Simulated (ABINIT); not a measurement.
## LiO: band structure with r2SCAN

Crystal: LiO.

```
CELL_PARAMETERS angstrom
2.53812 0.00000 0.00000
0.00000 2.53812 0.00000
0.00000 0.00000 2.53812
ATOMIC_POSITIONS crystal
O 0.00000 0.00000 0.00000
Li 0.50000 0.50000 0.50000
```

The cell comes from a database or a generator and needn't be the stable form of this composition.

```yaml
Program: ABINIT 10.8.3 (patched build)
Task: band structure
Functional: r2SCAN
Potentials_or_basis: JTH PAW PBE v2.0
Cutoff: 762 eV
k_mesh: 10 × 10 × 10
Occupations: fermi-dirac, width 0.05 eV
Spin: no spin polarisation
Fine-grid_cutoff: 1360.57 eV
```

```json
{
  "Pressure": "-8.0 GPa",
  "Band gap on the k mesh": "none (metal or under the smearing width)",
  "Valence electrons inside the program's atomic spheres": "O 4.42; Li 2.08"
}
```

Levels at the corners of the path, in eV from the Fermi level:
```csv
point,band 1,band 2,band 3,band 4,band 5,band 6,band 7,band 8,band 9,band 10
Γ,-44.60,-18.65,-0.19,-0.19,-0.19,9.57,18.25,18.25,22.13,22.13
X,-44.55,-17.81,-4.29,0.40,0.40,10.50,15.93,20.40,20.40,23.41
M,-44.51,-16.82,-3.74,-3.74,0.81,12.92,15.16,15.16,20.68,24.62
Γ,-44.60,-18.65,-0.19,-0.19,-0.19,9.57,18.25,18.25,22.13,22.13
R,-44.47,-16.00,-2.39,-2.39,-2.39,10.70,10.70,10.70,26.43,26.63
X,-44.55,-17.81,-4.29,0.40,0.40,10.50,15.93,20.40,20.40,23.41
```

It took 31 s on 1 thread of Intel(R) Xeon(R) 6975P-C (Granite Rapids), with other jobs on the host, peak memory 0.11 GiB.

Caveat: the PAW data sets were made with another functional, which shifts forces and pressure a little; an odd number of electrons without spin polarisation forces a metal; a magnetic or distorted state may lie lower.
